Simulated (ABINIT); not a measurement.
The system is HBr.

```
Br H
1.0
     0.00000    2.82000    3.03150
     2.77750    0.00000    3.03150
     2.77750    2.82000    0.00000
Br H
1 1
Cartesian
  2.7775 2.8200 3.0315
  0.0000 0.0000 0.0000
```

```yaml
Program: ABINIT 10.8.3 (patched build)
Task: single point
Functional: PBE
Potentials_or_basis: JTH PAW PBE v2.0
Cutoff: 680 eV
k_mesh: 8 × 8 × 8
Occupations: fermi-dirac, width 0.05 eV
Spin: no spin polarisation
```

On this cell: pressure -7.0 GPa; largest force under 0.003 eV/Å; band gap on the k mesh none (metal or under the smearing width).

The same run follows on a disturbed copy (atoms moved at random, drawn with an rms of 0.05 Å):

```
CELL_PARAMETERS angstrom
0.00000 2.82000 3.03150
2.77750 0.00000 3.03150
2.77750 2.82000 0.00000
ATOMIC_POSITIONS crystal
Br 0.49332 0.48962 0.51641
H 0.00635 0.99580 0.00252
```

Task: What changes?

Result: The energy (extrapolated to zero smearing) moves by -2.1 meV/atom; pressure -7.0 GPa; largest force 0.139 eV/Å; band gap on the k mesh none (metal or under the smearing width).

Forces in eV/Å, atoms in the order of the input:
```
Br   0.096  0.010 -0.100
H   -0.096 -0.010  0.100
```

Stress tensor (GPa, compression positive):
```
-9.24  0.00 -0.02
 0.00 -7.96  0.00
-0.02  0.00 -3.90
```

The energy falls, though the first cell shows no forces: that form is unstable against this distortion, unless noise or another electronic state is at work.

Cost: of two timed runs behind this (PBE single point; inputs of 2 atoms), the shorter took 66 s of wall time and the longer 2.6 min, on one thread of Arm Neoverse N1. Launch command: `abinit run.abi > log 2>&1`. The hosts were shared, so the times are rough.
